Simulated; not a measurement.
# Mg2Si: settings compared

Run with:

```bash
dft run input.yaml --threads 1 --pin off --max-ram 2560MiB --backend cpu --events-out ev --progress --plain --runs-dir out
```

The input file (plane waves):

```yaml
crystal:
  lattice:
    - [0.0, 3.163595, 3.163595]
    - [3.163595, 0.0, 3.163595]
    - [3.163595, 3.163595, 0.0]
  atoms:
    - { symbol: Mg, position: [0.25, 0.25, 0.25] }
    - { symbol: Mg, position: [0.75, 0.75, 0.75] }
    - { symbol: Si, position: [0.0, 0.0, 0.0] }
  symmetry: { tolerance: 0.0003 }
kpoints:
  mp_grid: { grid: [5, 5, 5], shift: [0, 0, 0] }
magnetization:
  spin_polarized: false
scf:
  occupations: { method: fermi_dirac, width: 0.0161 }
hamiltonian:
  pseudopotentials: { kind: paw }
  xc: pbe
basis:
  ecutwfc: 420
output:
  forces: true
  stress: true
  eigenvalues: true
```

Origin of the cell: a database entry, scaled a little.

Output of this run (shortened):

```
Pseudopotentials: kind: paw
Pseudopotential: Mg, paw, valence charge 10, recommended cutoff 420 eV (normal), Mg.paw
Pseudopotential: Si, paw, valence charge 4, recommended cutoff 420 eV (normal), Si.paw
Functional definition: PBE
  exchange = pbe_x(kappa = kappa, mu = beta*pi^2/3)
  correlation = pbe_c(beta = beta)
Crystal: 3 atoms, lattice volume = 63.325 Å³
Basis set: ecut = 420 eV, 1243 PW (Γ), exchange–correlation on 60×60×60 points (8 copies of the dense FFT grid, shifted against one another)
Bands: 16, of which v1, the nominal top of the filled ones, is band 12 counted from 1 (11 counted from 0)
Symmetry: 48 space group operations
Space group: Fm-3m (ITA 225), of the structure as read, at distance tolerance 1.2e-3 Å
k-points: 10 of 125
[… 4 lines left out …]
Initial density: superposition of atomic densities (neutral atoms: chi_scale 0, normalization atom), corrected by the library's trained network
Functional: x = pbe(κ = 0.804, μ = 0.219515), c = pbe(β = 0.066725)
SCF iter   1: F=—  HF=-4483.839988 eV  Δρ=3.52e-3  dr2=2.07e-2
SCF iter   2: F=—  HF=-4483.833126 eV  Δρ=8.44e-4  dr2=5.03e-4
SCF iter   3: F=—  HF=-4483.833195 eV  Δρ=3.79e-4  dr2=1.07e-4
SCF iter   4: F=—  HF=-4483.833220 eV  Δρ=1.68e-5  dr2=1.61e-7
SCF iter   5: F=—  HF=-4483.833184 eV  Δρ=4.77e-6  dr2=1.39e-8
SCF iter   6: F=-4483.833184 eV  HF=-4483.833184 eV  Δρ=7.54e-7  dr2=6.92e-10
SCF 1 converged in 6 iterations: F = -4483.833184 eV  dr2 = 6.92e-10
SCF converged after 6 iterations
Free energy (F): -4483.833184 eV
Harris-Foulkes:  -4483.833184 eV  (|F-HF|=4.78e-10)
Internal energy: -4483.833184 eV  (E = F + TS)
E sigma→0 (E₀):  -4483.833184 eV
Entropy (-TS):   -0.000000 eV (-0.000 meV/atom)
Fermi energy:    6.214331 eV
--- Per-component energies (eV) ---
  E_band       = -701.469247
  E_kinetic    = 191.137117
  E_local      = -3391.060854  (includes V_loc(G=0)·N_el)
  E_nonlocal   = 216.891949
  E_hartree    = 1230.582833
  E_xc         = -112.914765
  E_vxc        = -121.265798  (∫ρ·V_xc dr)
  E_paw        = -1097.543719  (= ΣΔE_a)
  E_vpaw       = -58.337303  (= ΣTr[D̂ρ^β])
  E_aug_tail   = -0.000001  (compensation charges beyond the density's cutoff)
  E_ewald      = -1520.925745
  E_smearing   = -0.000000  (= −TS)
  Σ components = -4483.833184   (vs F -4483.833184, Δ=0.00e0)
--- Forces (eV/Å), atoms counted from 1 ---
  atom   1  Mg     0.000000    -0.000000     0.000000
  atom   2  Mg     0.000000    -0.000000     0.000000
  atom   3  Si    -0.000000     0.000000    -0.000000
  max |Σ_I F_I| component: 1.57e-16 eV/Å
--- Stress (GPa, compression-positive) ---
        0.972433      -0.000000      -0.000000
       -0.000000       0.972433      -0.000000
       -0.000000      -0.000000       0.972433
  P = ⅓ Tr σ = 0.9724 GPa (9.724 kbar)
```

The same input was run again with these changes:

1. `scf.n_extra_bands` default → 16
2. `scf.mixing.algorithm` default → broyden; `scf.mixing.beta` default → 0.3
3. `scf.mixing.algorithm` default → msr1; `scf.mixing.beta` default → 0.7
4. `hamiltonian.xc` pbe → b3-lyp; `scf.max_iter` default → 50

```json
{"run": "base", "end": "converged", "SCF iterations": "6", "P (GPa)": "0.97", "max force component (eV/Å)": "0.000", "moment (μB)": "–", "ΔE(σ→0) (meV/atom)": "0"}
{"run": "1", "end": "converged", "SCF iterations": "6", "P (GPa)": "0.97", "max force component (eV/Å)": "0.000", "moment (μB)": "–", "ΔE(σ→0) (meV/atom)": "0.00"}
{"run": "2", "end": "converged", "SCF iterations": "8", "P (GPa)": "0.97", "max force component (eV/Å)": "0.000", "moment (μB)": "–", "ΔE(σ→0) (meV/atom)": "0.00"}
{"run": "3", "end": "converged", "SCF iterations": "6", "P (GPa)": "0.97", "max force component (eV/Å)": "0.000", "moment (μB)": "–", "ΔE(σ→0) (meV/atom)": "0.00"}
{"run": "4", "end": "input refused", "SCF iterations": "0", "P (GPa)": "–", "max force component (eV/Å)": "–", "moment (μB)": "–", "ΔE(σ→0) (meV/atom)": "–"}
```

Energies are compared only where functional, datasets, charge and starting cell are the same.

The base run took 0.98 s of wall time on 1 CPU thread(s) of a shared host, from the program's own first density.
